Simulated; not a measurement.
# CaTiF₆ (distorted cell): a single point

With the program's Python interface.

`catif6.cif`
```cif
data_CaTiF6
_cell_length_a 5.996037
_cell_length_b 5.915434
_cell_length_c 6.071026
_cell_angle_alpha 54.30875
_cell_angle_beta 57.00307
_cell_angle_gamma 54.81497
_symmetry_space_group_name_H-M 'P 1'
_symmetry_Int_Tables_number 1
loop_
_symmetry_equiv_pos_as_xyz
'x, y, z'
loop_
_atom_site_label
_atom_site_type_symbol
_atom_site_fract_x
_atom_site_fract_y
_atom_site_fract_z
Ca1 Ca    0.498820    0.506140    0.513000
Ti2 Ti    0.006800    0.000700    0.005850
F3 F    0.333580    0.749620    0.150030
F4 F    0.127170    0.313740    0.792000
F5 F    0.232160    0.865220    0.691340
F6 F    0.872400    0.667190    0.215690
F7 F    0.687300    0.223180    0.856780
F8 F    0.774980    0.127800    0.325360
```

Interactive session:
```pycon
>>> import warnings
>>> import dft as az
>>> from ase.io import read
>>> import numpy as np
>>> warnings.simplefilter('ignore', az.DeckWarning)
>>> atoms = read('catif6.cif')
>>> structure = az.Crystal.from_ase(atoms)
>>> # the calculation
>>> base = (
...     structure.calculation()
...     .occupations('fixed')
...     .scf(tolerance=1e-08)
...     .functional('r2scan', dispersion='d4')
...     .kpoints(length=12)
...     .pseudopotentials('paw')
...     .density()
...     .stress()
... )
>>> session = base.session()
>>> planned = session.plan(threads=1)
>>> out = planned.execute()
>>> summary = out.report
>>> summary['n_electrons']
64.0
>>> energy = summary['free_energy_ev']
>>> print('CaTiF6: {:.6f} eV = {:.6f} Ry = {:.6f} Ha'.format(energy, energy / 13.605693, energy / 27.211386))
CaTiF6: -9198.291437 eV = -676.061957 Ry = -338.030979 Ha
>>> print('Fermi level {:.4f} eV, {} k-points, {} symmetry operations'.format(summary['fermi_energy_ev'], summary['n_kpoints'], summary['n_symmetry_ops']))
Fermi level -1.1961 eV, 14 k-points, 1 symmetry operations
>>> print(len(summary['kpoints_frac']), 'irreducible k-points (fractions, weight)')
14 irreducible k-points (fractions, weight)
>>> for k, weight in list(zip(summary['kpoints_frac'], summary['kweights']))[:20]:
...     print('  {:8.4f} {:8.4f} {:8.4f}'.format(*k), f'{weight:10.6f}')
...
    0.0000   0.0000   0.0000   0.037037
    0.0000   0.0000   0.3333   0.074074
    0.0000   0.3333   0.0000   0.074074
    0.0000   0.3333   0.3333   0.074074
    0.0000   0.3333  -0.3333   0.074074
    0.3333   0.0000   0.0000   0.074074
    0.3333   0.0000   0.3333   0.074074
    0.3333   0.0000  -0.3333   0.074074
    0.3333   0.3333   0.0000   0.074074
    0.3333   0.3333   0.3333   0.074074
    0.3333   0.3333  -0.3333   0.074074
    0.3333  -0.3333   0.0000   0.074074
    0.3333  -0.3333   0.3333   0.074074
    0.3333  -0.3333  -0.3333   0.074074
>>> rho = out.density()
>>> total = sum(ch.density_e_per_ang3 for ch in rho.channels[:2]) if len(rho.channels) < 3 else rho.channels[0].density_e_per_ang3
>>> print('grid', rho.dims, 'electrons', round(float(total.mean() * rho.cell_volume_ang3), 4))
grid (45, 45, 45) electrons 64.0
>>> profile = total.mean(axis=(1, 2))
>>> print('planar average along grid axis 0 (e/A^3):')
planar average along grid axis 0 (e/A^3):
>>> print(np.array2string(profile[:: max(len(profile) // 16, 1)], precision=4))
[0.4982 0.5214 0.5432 0.5369 0.5332 0.5324 0.5279 0.5004 0.4434 0.3752
 0.3399 0.3341 0.3191 0.3034 0.3445 0.4457 0.5397 0.5754 0.5706 0.5492
 0.5233 0.5062 0.4955]
>>> # principal values and the von Mises stress of the deviator
>>> principal = np.linalg.eigvalsh(np.array(summary['stress_gpa']))
>>> mises = np.sqrt(0.5 * sum((principal[i] - principal[i - 1]) ** 2 for i in range(3)))
>>> print('principal stresses (GPa, compression positive):', np.round(principal, 3))
principal stresses (GPa, compression positive): [-9.498 -7.417 -3.598]
>>> print(f'mean {principal.mean():.3f} GPa, von Mises {mises:.3f} GPa, PV = {principal.mean() * summary["setup"]["cell_volume_ang3"] / 160.21766:.4f} eV')
mean -6.837 GPa, von Mises 5.183 GPa, PV = -5.7913 eV
```

Caveats:
- Total energies depend on the potentials; only differences at equal settings carry meaning. A total without «per atom» is that of the cell as typed.
- No spin polarisation was allowed.
- Under fixed occupations the level called the Fermi level is the highest filled one on the SCF mesh; off the mesh a filled band can lie a little above it.
- The k-point mesh is coarse, and energy and stress weren't tested for convergence.
- The zero of the levels is a convention of the potentials, so an absolute Fermi energy is no work function.
- The program warned that this SCF threshold is loose for forces or stresses.
- The fields are valence quantities on the plane-wave grid; their values near the nuclei depend on the potentials.
- The cell is a database structure, distorted on purpose.
- The script silences the warnings on its input, which a real study should read.
- The whole script took 29 s on 1 thread of Arm Neoverse V1, on a shared host, peak memory 0.85 GiB.
